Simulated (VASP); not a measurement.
The system is HgTe.

```
CELL_PARAMETERS angstrom
-3.04560 3.04560 1.55941
3.04560 -3.04560 1.55941
3.04560 3.04560 -1.55941
ATOMIC_POSITIONS crystal
Hg 0.75000 0.25000 0.50000
Te 0.00000 0.00000 0.00000
```

Measurements of this composition are mostly on another form, of space group No. 216.

| Item | Value |
| --- | --- |
| Program | VASP 6.6.1 |
| Task | single point |
| Functional | PBE |
| Potentials or basis | VASP PAW PBE potentials, release 64 (Hg, Te) |
| Cutoff | 520 eV |
| k mesh | 10 × 10 × 10 |
| Occupations | fermi-dirac, width 0.05 eV |
| Spin | no spin polarisation |

On this cell: pressure 0.0 GPa; largest force under 0.003 eV/Å; band gap on the k mesh none (metal or under the smearing width).

The same run follows on a disturbed copy (atoms moved at random, drawn with an rms of 0.05 Å):

```
Hg Te
1.0
    -3.04560    3.04560    1.55941
     3.04560   -3.04560    1.55941
     3.04560    3.04560   -1.55941
Hg Te
1 1
Direct
  0.75864 0.25433 0.50430
  0.99505 0.99696 0.99825
```

Q: What changes?

A: The energy (extrapolated to zero smearing) moves by +0.5 meV/atom; pressure 0.1 GPa; largest force 0.051 eV/Å; band gap on the k mesh none (metal or under the smearing width).

Forces in eV/Å, atoms in the order of the input:
```
Hg   0.001 -0.051 -0.003
Te  -0.001  0.051  0.003
```

Stress tensor (GPa, compression positive):
```
-1.49  0.00  0.00
 0.00 -1.39 -0.02
 0.00 -0.02  3.05
```

Timing: of two timed runs behind this (PBE single point; inputs of 2 atoms), the shorter needed 39 s of wall time and the longer 3 min, on one MPI rank of Intel Xeon Platinum 8559C (Emerald Rapids). Launch command: `mpirun -np 1 vasp_std > vasp.out`. The hosts were shared with other jobs, which can slow a run.
